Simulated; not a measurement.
The system is Tl2S.

```
CELL_PARAMETERS angstrom
4.05000 0.00000 0.00000
-2.02500 3.50740 0.00000
0.00000 0.00000 6.06333
ATOMIC_POSITIONS crystal
Tl 0.66667 0.33333 0.27420
Tl 0.33333 0.66667 0.72580
S 0.00000 0.00000 0.00000
```

The cell comes from a database or a generator and needn't be the stable form of this composition.

```yaml
Program: an electronic-structure code
Task: relaxation of cell and atoms
Functional: PBEsol
Potentials_or_basis: built-in PAW
Cutoff: "420 eV (not typed: the program's choice for these potentials)"
k_mesh: 8 × 8 × 5
Occupations: fermi-dirac, width 0.05 eV
Spin: no spin polarisation
```

At the start: volume 28.71 Å³/atom.

Problem. Where does the relaxation end?

Solution. It ends after 8 steps and the volume is 29.19 Å³/atom (+1.7 %); space group P-3m1 (No. 164, to 0.05 Å).

Step by step:
| step | energy change (eV) | largest force (eV/Å) | volume (Å³) |
| --- | --- | --- | --- |
| 1 | 0.0000 | 0.0351 | 86.13 |
| 2 | -0.0082 | 0.0061 | 88.13 |
| 3 | -0.0109 | 0.0501 | 89.21 |
| 4 | -0.0123 | 0.0315 | 89.19 |
| 5 | -0.0142 | 0.0172 | 88.43 |
| 6 | -0.0149 | 0.0004 | 87.71 |
| 7 | -0.0150 | 0.0005 | 87.57 |
| 8 | -0.0153 | 0.0005 | 87.57 |

Final structure:
```xyz
3
Lattice="4.1899 0.0000 0.0000 -2.0950 3.6286 0.0000 0.0000 0.0000 5.7599" Properties=species:S:1:pos:R:3 pbc="T T T"
Tl    2.0950    1.2095    1.5979
Tl    0.0000    2.4190    4.1620
S     0.0000    0.0000    0.0000
```

Caveat: the plane-wave basis is chosen anew once the cell has moved, so the energies of steps on either side of that aren't comparable; the PAW data sets come from PBE, with cores solved anew for the run's functional, which leaves a small shift of forces and pressure.

The PBEsol cell relaxation behind this (3 atoms in its input) took 12 s of wall time on 2 threads of Arm Neoverse V2, with a peak memory of 0.38 GiB. Command: `dft run input.yaml --threads 2 --pin off --max-ram 5632MiB --backend cpu --events-out ev --progress --plain --runs-dir out`. The host was shared with other jobs. The program was a development build.
